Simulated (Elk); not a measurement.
**Density of states of NbRu**

```cif
data_structure
_symmetry_space_group_name_H-M 'P4/mmm'
_symmetry_Int_Tables_number 123
_cell_length_a 3.0535
_cell_length_b 3.0535
_cell_length_c 3.4250
_cell_angle_alpha 90.000
_cell_angle_beta 90.000
_cell_angle_gamma 90.000
_cell_volume 31.93
loop_
_atom_site_label
_atom_site_type_symbol
_atom_site_symmetry_multiplicity
_atom_site_Wyckoff_symbol
_atom_site_fract_x
_atom_site_fract_y
_atom_site_fract_z
_atom_site_occupancy
Nb1 Nb 1 a 0.00000 0.00000 0.00000 1
Ru1 Ru 1 d 0.50000 0.50000 0.50000 1
```

The runs use the primitive cell with vectors (3.053, 0.000, 0.000), (0.000, 3.053, 0.000), (0.000, 0.000, 3.425) Å, to which the k mesh refers.

Structure from Materials Project entry mp-432 (possibly hypothetical), not relaxed further.

Spin polarisation is left out, and whether a magnetic state lies lower isn't shown here.

All numbers below come from Elk 11.2.3 with local patches, DFT, PBE, all-electron APW+lo, Dirac cores, scalar-relativistic bands.

Numerical set-up: a Γ-centred 11×11×10 k mesh, Fermi–Dirac smearing of 0.0544 eV, R·Kmax = 8 on the mean sphere radius, lmax = 10, no spin polarisation; no run of a second program bears this one out, and levels, gaps and moments can depend on Elk's basis and start.

States per eV and cell, averaged over 0.6 eV, from -5.5 to 3.5 eV, with energies (bin centres) from the Fermi level; empty bins are left out. The partial columns, the largest 4 alone, are parts inside the muffin-tin spheres by angular momentum, or the part between the spheres (interstitial), summed over atoms of an element.

```csv
E (eV),total,Ru d,Nb d,interstitial,Ru p
-5.3,1.00,0.23,0.14,0.43,0.01
-4.8,2.63,0.86,0.43,0.98,0.04
-4.2,3.19,1.30,0.57,1.03,0.06
-3.6,2.67,1.31,0.49,0.72,0.05
-3.0,3.01,1.61,0.57,0.71,0.04
-2.4,3.07,1.66,0.49,0.71,0.06
-1.9,2.77,1.39,0.43,0.69,0.10
-1.3,1.47,0.73,0.21,0.37,0.07
-0.7,0.91,0.37,0.23,0.23,0.04
-0.1,2.17,0.84,0.74,0.44,0.06
0.5,2.67,0.96,1.10,0.47,0.06
1.0,2.67,0.96,1.14,0.43,0.06
1.6,2.56,0.81,1.18,0.42,0.06
2.2,1.58,0.39,0.86,0.24,0.03
2.8,1.70,0.35,1.07,0.21,0.02
3.3,2.02,0.46,1.28,0.21,0.02
```

Problem. Where is the centre of the filled Ru d states between -15 eV and the top of the filled states?

Solution. -2.83 eV from the Fermi level.

Time and hardware: the Elk run behind this (2 atoms in its input) took 85 s of wall time on one thread of Arm Neoverse V1. Command: `OMP_NUM_THREADS=1 elk`. The host was shared with other jobs, which can slow a run.
